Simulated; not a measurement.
# MnAu: how the free axis answers a strain

MnAu, Pm-3m, a = 3.216 Å. The structure is a Materials Project entry; whether it is the stable form wasn't checked. The program: PBE, PAW, 420 eV, Γ-centred 14×14×14 mesh on 2 atoms, Gaussian smearing 0.10 eV; collinear spin, largest moment 3.9 μB. Series: biaxial strain in the a-b plane, c and atoms relaxed; x is the strain in per cent. y is the change of c in per cent of 3.216 Å.

```tsv
x (%)	y (%)
-4.5	8.45
-3.0	5.70
-1.5	2.64
0.0	0.00
1.5	-2.14
3.0	?
4.5	-6.77
```

Task: Fit y = c1 x + c2 x² to the other rows, say what c1 measures, and predict the missing y.

Result: Least squares on the rows shown. y = −1.695 x + 0.04463 x². With no stress along c, c1 = −2C12/C11 = -1.695. At −2 the volume would not change at all; a value this near to it means that the crystal resists a change of volume much more than one of shape. At x = 3.0 the fit asked for gives -4.68 %. The run gave -4.63 %, so the fit is 0.05 % too low, within the rms miss on the fitted rows (0.17 %).

Only parallel moments were tried here. The moments are parallel here; the real alloy orders antiferromagnetically, with another cell and stiffness. Spin–orbit coupling is left out, which can shift energies with elements as heavy as these.

Wall time of the runs with 2 atoms in the input, where recorded: PBE single point, 18 s; PBE cell relaxation (6 runs), 48 to 79 s each. They ran on one thread (processor not recorded). The times give a sense of scale, and aren't a controlled comparison. The program was a development build.
